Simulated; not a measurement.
# ScAg (Pm-3m), phonons: input and output

Level of theory: PBEsol, all-electron LAPW, scalar-relativistic.

The cell is the relaxed one with its volume scaled by 0.985.

Command:

```sh
dft run input.yaml --threads 1 --pin off --max-ram 3072MiB --backend cpu --events-out ev --progress --plain --runs-dir out
```

Input file:

```yaml
crystal:
  lattice:
    - [3.3666034977, 0.0, 0.0]
    - [0.0, 3.3666034977, 0.0]
    - [0.0, 0.0, 3.3666034977]
  atoms:
    - { symbol: Sc, position: [0.5, 0.5, 0.5] }
    - { symbol: Ag, position: [0.0, 0.0, 0.0] }
kpoints:
  mp_grid: { grid: [10, 10, 10] }
scf:
  occupations: { method: fermi_dirac, width: 0.08 }
hamiltonian:
  xc: pbesol
  pseudopotentials: { kind: all_electron, lapw: { basis_error: 0.001 } }
phonons:
  qmesh: [2, 2, 2]
  qpath:
    path:
      - [0.0, 0.0, 0.0]
      - [0.0, 0.5, 0.0]
      - [0.5, 0.5, 0.0]
      - [0.0, 0.0, 0.0]
      - [0.5, 0.5, 0.5]
      - [0.0, 0.5, 0.0]
      - [0.5, 0.5, 0.5]
      - [0.5, 0.5, 0.0]
    npoints: 6
  temperatures: { t_min: 0, t_max: 1000, t_step: 100 }
```

Output:

```
Warning: RAYON_NUM_THREADS=1 ignored (pool sized by the plan → 1); use --threads N
LAPW: plane waves up to 7.863 Å⁻¹, error target 1.0e-3 eV per atom; small_component_spin mean_spin; Sc in spheres of 1.371 Å, 11 of its electrons in bands, Dirac shells []; Ag in spheres of 1.457 Å, 19 of its electrons in bands, ...
Engine: dft, aarch64-unknown-linux-gnu
Pseudopotentials: kind: all_electron
Pseudopotential: Sc, LAPW, valence charge 11, lapw/all_electron/scalar/gaussian/Sc, Koelling and Harmon's equation, gaussian nucleus
Pseudopotential: Ag, LAPW, valence charge 19, lapw/all_electron/scalar/gaussian/Ag, Koelling and Harmon's equation, gaussian nucleus
Functional definition: PBEsol
  exchange = pbesol_x
  correlation = pbesol_c
Crystal: 4 atoms, lattice volume = 76.314 Å³
Basis set: ecut = 235.57443646144213 eV, 621 PW (Γ), FFT grids on a1, a2, a2+a3, exchange–correlation at level 2
Bands: 38, of which v1, the nominal top of the filled ones, is band 30 counted from 1 (29 counted from 0)
Symmetry: 32 space group operations
k-points: 72 of 500
Non-local potential: Sc, projectors of the file, none
Non-local potential: Ag, projectors of the file, none
Initial density: superposition of atomic densities (chi_scale 0.1, normalization cell, long waves kept (reshape's long-wave potential 0.00 eV rms))
Initial wavefunctions: plane waves of lowest kinetic energy (no species holds an atomic orbital)
Functional: x = pbesol(κ = 0.804, μ = 0.12345679012345678), c = pbesol(β = 0.046)
iter 1 solved again at ethr=1.60e-3 eV; its pass at ethr=1.00e-1 eV (dr2=9.58e-1 eV) is discarded
SCF iter   1: F=—  HF=-330721.597631 eV  |F-HF|=—  |Δ(HF+E_count)|=         —  Δρ=3.35e-2  dr2=9.60e-1  ethr=1.60e-3  ⟨swp⟩=2.0  Hψ=20016  notcnv=0
preconditioner: auto → Kerker (q_TF=auto, 2.621 Å⁻¹)  [metal: Δε(μ)=0.007 eV  Ē_g=5.098 eV  σ=0.080 eV  W_gap=0.02  n_scr=18 (ndim 8)  ℏωp=22.5 eV  f_vac=0.000  D(μ)=4.58/eV (n_scr^D=46)]
[... 145 lines left out ...]
  E_smearing   = -0.078338  (= −TS)
  E_closure    = 0.000000  (closes the sum)
  Σ components = -330719.514814   (vs F -330719.514814, Δ=0.00e0)
  Basis errors (estimates in eV, not in F): energy 2.1e-4 per atom: plane waves 1.7e-4 (9.2e-5 summed), levels above the bands 8.5e-20, relativity 1.9e-8, radial functions 3.7e-5, core shells 6.9e-7; eigenvalues (radial functions ...
--- Forces (eV/Å), atoms counted from 1 ---
  atom   1  Sc    -0.00000000    -0.00000000     0.00000000
  atom   2  Ag     0.00000000     0.00000000     0.00000000
  atom   3  Sc    -0.00000000    -0.00000000    -0.00000000
  atom   4  Ag    -0.00000000    -0.00000000     0.00000000
  max |Σ_I F_I| component: 1.18e-30 eV/Å
--- Phonons: 6 displaced members + 3 references (amplitude of the first 0.01 Å, Σ member SCF iterations 51) ---
  ASR residual: 1.567e-3 → 0.000e0 eV/Å²; symmetrization residual: 4.315e-4 eV/Å²
  largest component of a force at the reference: 1.2e-30 eV/Å
  ASR residual per site (eV/Å²): 8.01e-4 1.57e-3
  Γ frequencies (cm⁻¹): 0.00 0.00 0.00 172.14 172.14 172.14
--- Phonons (by wavevector): 4 wavevectors in 3 supercells ---
  supercell 1 (2 cells, vectors [1, 0, 0], [0, 1, -1], [0, 0, 2] in multiples of the cell's): 2 displaced members by 0.01 Å; free energy -330719.514814 eV; taken off its force constants: by the sum rule 1.5e-4, by the ...
  symmetry images taken by strict's conditions (phonons.symmetry_images: auto; settled by no image being taken that strict refuses)
  supercell 2 (2 cells, vectors [1, 0, 0], [0, 1, 0], [0, 0, 2] in multiples of the cell's): 2 displaced members by 0.01 Å; free energy -330719.514814 eV; taken off its force constants: by the sum rule 1.6e-3, by the ...
  symmetry images taken by strict's conditions (phonons.symmetry_images: auto; settled by no image being taken that strict refuses)
  supercell 3 (2 cells, vectors [0, 1, -1], [-1, 1, 0], [0, 0, 2] in multiples of the cell's): 2 displaced members by 0.01 Å; free energy -330719.514814 eV; taken off its force constants: by the sum rule 5.2e-4, by the ...
  symmetry images taken by strict's conditions (phonons.symmetry_images: auto; settled by no image being taken that strict refuses)
  q = [0.0000, 0.0000, 0.0000] (star 1, supercell 1; hermiticity 0.00e0, symmetrization 3.81e-5): -0.00 -0.00 0.00 172.14 172.14 172.14
  q = [0.0000, 0.0000, -0.5000] (star 3, supercell 2; hermiticity 1.01e-16, symmetrization 2.27e-16): 88.79 94.21 94.21 151.25 151.25 223.94
  q = [0.0000, -0.5000, -0.5000] (star 3, supercell 1; hermiticity 8.40e-17, symmetrization 6.75e-16): 20.70 20.70 89.89 128.14 217.00 217.00
  q = [-0.5000, -0.5000, -0.5000] (star 1, supercell 3; hermiticity 9.46e-17, symmetrization 1.10e-15): 73.57 73.57 73.57 217.34 217.34 217.34
  joined force constants: q→R imaginary residual 1.94e-17
  density of states and harmonic sums: on the 18×18×18 q-mesh, interpolated from the force constants of a 2×2×2 supercell (no non-analytic term)
  largest difference from the sums on the solved wave vectors: F 4.49e-2 eV, S 7.72e-5 and C_V 3.23e-5 eV/K
```

The calculation finished and met its thresholds.

### Phonons on the q mesh

Harmonic phonons of a crystal by Kohn-Sham DFT at the given cell, standard atomic masses, acoustic sum rule imposed; negative wavenumbers are unstable modes; one row a degenerate set, branches counted upwards.

```json
{
  "Unstable phonons": "no"
}
```

| point | q a (r.l.u.) | q b (r.l.u.) | q c (r.l.u.) | branch | phonon wavenumber (cm⁻¹) | degeneracy |
| --- | --- | --- | --- | --- | --- | --- |
| Gamma | 0 | 0 | 0 | 4 | 172.1 | 3 |
| X | 0.5 | 0 | 0 | 1 | 88.8 | 1 |
| X | 0.5 | 0 | 0 | 2 | 94.2 | 2 |
| X | 0.5 | 0 | 0 | 4 | 151.2 | 2 |
| X | 0.5 | 0 | 0 | 6 | 223.9 | 1 |
| M | 0.5 | 0.5 | 0 | 1 | 20.7 | 2 |
| M | 0.5 | 0.5 | 0 | 3 | 89.9 | 1 |
| M | 0.5 | 0.5 | 0 | 4 | 128.1 | 1 |
| M | 0.5 | 0.5 | 0 | 5 | 217 | 2 |
| R | 0.5 | 0.5 | 0.5 | 1 | 73.6 | 3 |
| R | 0.5 | 0.5 | 0.5 | 4 | 217.3 | 3 |

### Harmonic thermodynamics

Sums over wave vectors interpolated from the q mesh.

```json
{
  "Zero point energy": "23.67 meV/atom"
}
```

| temperature (K) | phonon heat capacity (k_B/atom) | phonon entropy (k_B/atom) | phonon free energy (meV/atom) |
| --- | --- | --- | --- |
| 100 | 2.231 | 2.075 | 16.09 |
| 200 | 2.76 | 3.833 | -9.97 |
| 300 | 2.888 | 4.981 | -48.24 |
| 400 | 2.936 | 5.819 | -94.94 |
| 500 | 2.958 | 6.477 | -148 |
| 600 | 2.971 | 7.017 | -206.2 |
| 700 | 2.979 | 7.476 | -268.7 |
| 800 | 2.983 | 7.874 | -334.9 |
| 900 | 2.987 | 8.226 | -404.3 |
| 1000 | 2.989 | 8.54 | -476.6 |

**Zone-centre phonons**

Optical zone-centre levels upwards with Mulliken labels, activity, and the element with most of the kinetic energy.

| Property | Result |
| --- | --- |
| Point group | m-3m |

| number | phonon wavenumber (cm⁻¹) | label | infrared | raman | lead element |
| --- | --- | --- | --- | --- | --- |
| 1 | 172.1 | T1u | yes | no | Sc |

Caveats: responses of metals move with mesh and smearing; cell scaled away from its relaxed volume; a very soft zone-boundary mode, near an instability or sensitive to the mesh; coarse q mesh; activity by symmetry alone, a metal screens infrared modes.

It took 17 min on 1 thread of Arm Neoverse V2 (shared host), peak memory 1.1 GiB.
